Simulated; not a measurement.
**AlP: Fe on an Al site**

Level of theory: DFT PBE, scalar-relativistic, plane waves, PAW. Settings: 420 eV cutoff, 3×3×3 k-mesh, Gaussian smearing of 0.01 eV, collinear spin.

Host crystal, relaxed:

```yaml
crystal:
  lattice:
    - [3.88768, 0.00000, 0.00000]
    - [-1.94384, 3.36683, 0.00000]
    - [0.00000, 0.00000, 6.38072]
  atoms:
    - { symbol: Al, position: [0.33333, 0.66667, 0.00004] }
    - { symbol: Al, position: [0.66667, 0.33333, 0.50004] }
    - { symbol: P, position: [0.33333, 0.66667, 0.37496] }
    - { symbol: P, position: [0.66667, 0.33333, 0.87496] }
```

Supercell of 16 atoms, rows in host cell vectors: 0 0 1; -2 0 0; 0 -2 0. Atoms relax at the host's cell, keeping the symmetry that the supercell leaves at the site. The cell is small, so energies carry finite-size errors of tenths of an eV. The host's Kohn–Sham gap is 1.96 eV. Atoms are taken from and returned to the elements' standard states. Charged cells are corrected for image charges with the computed static dielectric tensor (mean 10.5) and aligned with the host's potential at far atoms (alignment terms reach 0.21 eV; the program doubts the alignment in some charges, where it is up to 0.21 eV). No band-filling term is added, and the Fermi level counts from the host's valence band top.

Defect: Fe on an Al site set at (0.333, 0.667, 0.000) of the host cell. Before relaxation its nearest neighbours are 3 P at 2.38 Å, 1 P at 2.39 Å.

| charge | E_f at the valence band top (eV) | over the neutral state (eV) | moment (μB) | largest move (Å) | atoms near the site |
| --- | --- | --- | --- | --- | --- |
| +1 | 2.31 | -0.01 | 4.00 | 0.09 | 1 P at 2.30 Å, 3 P at 2.33 Å |
| 0 | 2.33 | 0.00 | 4.85 | 0.05 | 1 P at 2.34 Å, 3 P at 2.35 Å |
| -1 | 3.29 | 0.96 | 4.00 | 0.05 | 4 P at 2.34 Å |

Among the charges computed the stable one is +1 at the valence band top, changing to 0 at 0.01 eV, changing to -1 at 0.96 eV. In charge +1, 0, -1 the cell has partly filled bands: a level of the defect may be part filled, the carrier may sit in the host's bands, or levels may cross between the k points, so transitions that involve it are doubtful. Fractional moments come from partly filled bands of the small cell.

Run times: 7 of the runs behind this needed 1.9 to 46 s of wall time each (median 18 s), on 1 to 4 threads of Arm Neoverse V1 (where recorded). Among them: PBE single point, 3.9 s on 4 threads; PBE relaxation (3 runs), 41 to 46 s each on 4 threads. Launch command of the longest: `dft run input.yaml --threads 4 --pin off --max-ram 8192MiB --backend cpu --events-out ev --progress --plain --runs-dir out`. This isn't a like-for-like benchmark. Some machines were shared with other jobs. The program was a development build.
